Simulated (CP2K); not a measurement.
LaTe in CP2K: the effect of functional

LaTe:

```
La Te
1.0
     4.55094    0.00000    0.00000
     2.27547    3.94123    0.00000
     2.27547    1.31374    3.71583
La Te
1 1
Direct
  0.00000 0.00000 0.00000
  0.50000 0.50000 0.50000
```

Alike in all runs:

- Program: CP2K 2026.2
- Task: band structure
- k mesh: 7 × 7 × 7
- Occupations: fermi-dirac, width 0.05 eV
- Spin: no spin polarisation

| functional | potentials or basis | pressure (GPa) |
| --- | --- | --- |
| LDA | GTH_POTENTIALS La GTH-PADE-q11, Te GTH-PADE-q6; TZVP-MOLOPT-SR-GTH, TZVP-MOLOPT-PBE-GTH basis | ? |
| PBEsol | GTH_POTENTIALS La GTH-PBE-q11; POTENTIAL_UZH Te GTH-PBE-q6; TZVP-MOLOPT-SR-GTH, TZVP-MOLOPT-PBE-GTH basis | 0.0 |
| r2SCAN | POTENTIAL_UZH La GTH-SCAN-q11, Te GTH-SCAN-q6; TZVP-MOLOPT-SR-GTH, TZVP-MOLOPT-SCAN-GTH basis | 1.7 |

Q: What does the run with functional LDA give?

A: Pressure -2.1 GPa.

Caveats: the basis of atomic orbitals isn't converged, which shifts pressures, moduli and gaps; the potentials were made for another functional, which shifts forces and pressure (some runs).

Wall-clock times with 2 atoms in the input: LDA band structure, 56 s; PBEsol band structure, 60 s; r2SCAN band structure, 4 min. They ran on one thread of Arm Neoverse V1. The times give a sense of scale, and aren't a controlled comparison. The hosts were shared with other jobs.
